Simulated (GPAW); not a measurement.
Crystal: MnNi3.

```
CELL_PARAMETERS angstrom
3.59300 0.00000 0.00000
0.00000 3.59300 0.00000
0.00000 0.00000 3.59300
ATOMIC_POSITIONS crystal
Ni 0.50000 0.50000 0.00000
Ni 0.50000 0.00000 0.50000
Ni 0.00000 0.50000 0.50000
Mn 0.00000 0.00000 0.00000
```

Alike in all runs: program GPAW 26.7.0; functional PBEsol; potentials or basis PAW data sets generated in the run's folder for this functional; cutoff 600 eV; basis pw; k mesh 7 × 7 × 7; occupations fermi-dirac, width 0.05 eV.

Starts and where they ended:

```tsv
start	free energy over the lowest (meV/atom)	net moment (μB)	site or absolute moments (μB)	gap
collinear spin, ferrimagnetic start of up to 2 μB	0.0	-4.77	Ni -0.55; Mn -3.13	none (metal or under the smearing width)
collinear spin, antiferromagnetic start of up to 4 μB	0.0	-4.77	Ni -0.55; Mn -3.13	none (metal or under the smearing width)
collinear spin, ferromagnetic start of up to 4 μB	0.0	4.77	Ni +0.55; Mn +3.13	none (metal or under the smearing width)
collinear spin, ferromagnetic start of up to 5.5 μB	0.0	4.77	Ni +0.55; Mn +3.13	none (metal or under the smearing width)
collinear spin, antiferromagnetic start of up to 5.5 μB	0.0	-4.77	Ni -0.55; Mn -3.13	none (metal or under the smearing width)
no spin polarisation	261.7	-	-	none (metal or under the smearing width)
collinear spin, random start of up to 2.08 μB	0.0	4.77	Ni +0.55; Mn +3.13	none (metal or under the smearing width)
```

Allowing spin polarisation gains 262 meV/atom. A still lower state may exist.

Time and hardware: 7 timed runs behind this (PBEsol single point; inputs of 4 atoms) took 58 s to 7.9 min of wall time each (median 4.6 min), on one thread of Arm Neoverse V1. The hosts were shared with other jobs, which can slow a run.
